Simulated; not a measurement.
# Energy landscape near a ScOF structure

The calculation used DFT PBEsol, scalar-relativistic, plane waves, PAW.

Cutoff 420 eV; k points 6×6×6 on the computed 6-atom cell (Γ-centred); Gaussian smearing, width 0.02 eV; no spin polarisation.

Reference cell:

```xyz
6
Lattice="3.6275 0.0000 0.0000 0.0000 3.6275 0.0000 0.0000 0.0000 5.1722" Properties=species:S:1:pos:R:3 pbc="T T T"
Sc    1.8138    0.0000    3.6508
Sc    0.0000    1.8138    1.5214
O     0.0000    0.0000    2.5861
O     1.8138    1.8138    2.5861
F     1.8138    1.8138    0.0000
F     0.0000    0.0000    0.0000
```

Each variant moves atoms of this cell by the vectors given, if any (Å), and then applies a symmetric strain (tensor components, Cartesian axes). The reference cell isn't relaxed at this level. Energies are per atom at zero smearing, counted from the reference cell. Pressure is positive in compression.

1. strain (xx yy zz yz xz xy, %) 2.64 2.64 5.64 0.00 0.00 0.00; moves: Sc1 (0.000, 0.000, 0.433); Sc2 (0.000, 0.000, -0.433)
2. no strain; moves: F5 (0.000, 0.375, 0.000)
3. strain (xx yy zz yz xz xy, %) 1.25 1.25 4.25 0.00 0.00 0.00; moves: Sc1 (0.000, 0.000, -0.433); Sc2 (0.000, 0.000, 0.433)
4. strain (xx yy zz yz xz xy, %) 0.90 0.90 2.40 0.00 0.00 0.00; moves: Sc1 (0.000, 0.000, -0.173); Sc2 (0.000, 0.000, 0.173)
5. strain (xx yy zz yz xz xy, %) 0.15 0.15 3.15 -0.44 -0.44 -0.54; moves: Sc1 (0.049, 0.150, 0.070); Sc2 (-0.150, -0.049, -0.070); O3 (0.175, -0.175, 0.000); O4 (-0.044, 0.044, 0.000); F5 (-0.064, 0.064, 0.000); F6 (0.033, -0.033, 0.000)
6. strain (xx yy zz yz xz xy, %) 0.18 0.18 -5.83 0.00 0.00 0.00; moves: Sc1 (0.000, 0.000, 0.114); Sc2 (0.000, 0.000, 0.060); O3 (0.000, 0.000, -0.138); O4 (0.000, 0.000, -0.138); F5 (0.000, 0.000, 0.051); F6 (0.000, 0.000, 0.051)
7. strain (xx yy zz yz xz xy, %) -1.45 -1.45 -2.95 0.00 0.00 0.00; moves: Sc1 (0.000, 0.000, -0.047); Sc2 (0.000, 0.000, -0.038); O3 (0.000, 0.000, 0.022); O4 (0.000, 0.000, 0.022); F5 (0.000, 0.000, 0.020); F6 (0.000, 0.000, 0.020)
8. strain (xx yy zz yz xz xy, %) 2.56 2.56 1.13 -0.64 0.64 4.00; moves: Sc1 (-0.118, -0.193, -0.112); Sc2 (-0.193, -0.118, 0.112); O3 (-0.178, -0.178, 0.000); O4 (0.183, 0.183, 0.000); F5 (0.230, 0.230, 0.000); F6 (0.077, 0.077, 0.000)
9. strain (xx yy zz yz xz xy, %) 2.13 2.13 8.13 0.00 0.00 0.00; moves: Sc1 (0.000, 0.000, -0.020); Sc2 (0.000, 0.000, -0.049); O3 (0.000, 0.000, -0.002); O4 (0.000, 0.000, -0.002); F5 (0.000, 0.000, 0.036); F6 (0.000, 0.000, 0.036)
10. strain (xx yy zz yz xz xy, %) 3.63 3.63 -5.37 0.00 0.00 0.00; moves: Sc1 (0.000, 0.000, 0.131); Sc2 (0.000, 0.000, -0.042); O3 (0.000, 0.000, -0.009); O4 (0.000, 0.000, -0.009); F5 (0.000, 0.000, -0.035); F6 (0.000, 0.000, -0.035)
11. strain (xx yy zz yz xz xy, %) 5.12 5.12 2.11 1.13 1.13 0.02; moves: Sc1 (-0.086, 0.069, 0.047); Sc2 (-0.069, 0.086, -0.047); O3 (0.049, -0.049, 0.000); O4 (-0.016, 0.016, 0.000); F5 (0.008, -0.008, 0.000); F6 (0.114, -0.114, 0.000)
12. strain (xx yy zz yz xz xy, %) 5.87 5.87 -0.13 0.00 0.00 0.00; moves: Sc1 (0.000, 0.000, 0.173); Sc2 (0.000, 0.000, -0.173)

The reference cell has pressure -6.45 GPa, largest force 0.156 eV/Å and gap 4.35 eV.

(1) Order the variants by energy, lowest first.

(2) Order them by pressure, highest first.

Answers

(1) 7 (0.3 meV/atom), 2 (45.7 meV/atom), 10 (102.8 meV/atom), 4 (121.3 meV/atom), 6 (121.9 meV/atom), 9 (145.4 meV/atom), 5 (152.2 meV/atom), 11 (161.5 meV/atom), 12 (281.4 meV/atom), 8 (377.2 meV/atom), 3 (663.1 meV/atom), 1 (884.3 meV/atom). Neighbours within 1 meV/atom are level.

(2) 3 (12.82 GPa), 8 (6.50 GPa), 6 (4.05 GPa), 7 (3.50 GPa), 4 (-3.52 GPa), 2 (-4.21 GPa), 10 (-10.84 GPa), 5 (-10.85 GPa), 1 (-15.90 GPa), 11 (-19.13 GPa), 9 (-19.29 GPa), 12 (-21.34 GPa).

Run times: 13 timed runs behind this (PBEsol single point; inputs of 6 atoms) needed 5 to 18 s of wall time each (median 7.4 s), on one thread (processor not recorded). The program was a development build.
